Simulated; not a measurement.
# RuS2: field gradients at two levels of theory

Cell: a computed structure from the Materials Project (it need not be an observed phase), atoms as given.

Space group Pa-3 (No. 205); a = 5.6306 Å.

| site | Wyckoff | site symmetry | x | y | z |
| --- | --- | --- | --- | --- | --- |
| Ru | 4a | .-3. | 0.0000 | 0.5000 | 0.5000 |
| S | 8c | .3. | 0.3882 | 0.1118 | 0.8882 |

One atom of each set is listed.

First run. The numbers come from a DFT calculation (PBE, plane waves and PAW, scalar-relativistic, collinear spin, 420 eV cutoff, Γ-centred 5×5×5 k-points, Fermi–Dirac smearing 0.02 eV). Start moments as typed (μB): 2 on each Ru, none on the rest.

```csv
site,V_zz (10²¹ V/m²),η
Ru,-4.71,0.00
S,14.59,0.00
```

Second run. The same atoms and settings, except that the functional is r2SCAN and the cutoff is 500 eV.

(1) Given the first result, estimate the second.

Results:

(1) 

```csv
site,V_zz,η,change of V_zz
Ru,-4.52,0.00,+0.19
S,15.69,0.00,+1.10
```

The largest change of V_zz is on S, from 14.59 to 15.69. In per cent, |V_zz| changes by -4 on Ru, +8 on S (all sites that start above 0.5).

Without spin–orbit coupling (the program notes it for Ru) the gradients can shift by some per cent, and by up to a factor of two, as the program warns. With these PAW files V_zz is typically within 2 to 3 % of all-electron values, but misses above 10 % occur on Ru. The start moments die out, and the run ends without spin.
For the second run: The program didn't check the stability of this electronic state in full, so a lower one may lie near.

Of two timed runs behind this (inputs of 12 atoms), the shorter needed 15 s of wall time and the longer 36 s, on one thread of Intel Xeon 6975P-C (Granite Rapids). Launch command: `dft run input.yaml --threads 1 --pin off --max-ram 3072MiB --backend cpu --events-out ev --progress --plain --runs-dir out`. The hosts were shared with other jobs. The program was a development build.
